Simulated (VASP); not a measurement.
Input of a VASP 6.6.1 run:

Contents of INCAR:

```
SYSTEM = LiHg
PREC = Accurate
ENCUT = 520
EDIFF = 1E-6
ISMEAR = 0
SIGMA = 0.1
LREAL = .False.
LASPH = .True.
NELM = 100
ALGO = Normal
ISIF = 2
LWAVE = .False.
LCHARG = .False.
GGA = PS
NBANDS = 14
```

KPOINTS

```
Automatic mesh
0
Gamma
  12 12 12
  0 0 0
```

The input POSCAR:

```
LiHg
1.0
    3.2030500200      0.0000000000      0.0000000000
    0.0000000000      3.2030500200      0.0000000000
    0.0000000000      0.0000000000      3.2030500200
Li Hg
1 1
Direct
    0.0000000000      0.0000000000      0.0000000000
    0.5000000000      0.5000000000      0.5000000000
```

Potentials or basis: VASP PAW PBE potentials, release 64 (Li_sv, Hg).

The run is started by

```console
$ cat potpaw_PBE.64/Li_sv/POTCAR potpaw_PBE.64/Hg/POTCAR > POTCAR
$ mpirun -np 1 vasp_std > vasp.out
```

**Question.** Estimate the band gap on the k mesh.

**Answer.** None (metal or under the smearing width).

 Spin-orbit coupling is left out, which matters for the levels of Hg.

The PBEsol single point behind this (2 atoms in its input) took 23 s on one MPI rank of Intel Xeon Platinum 8259CL (Skylake/Cascade Lake). The host was shared, so the time is rough.
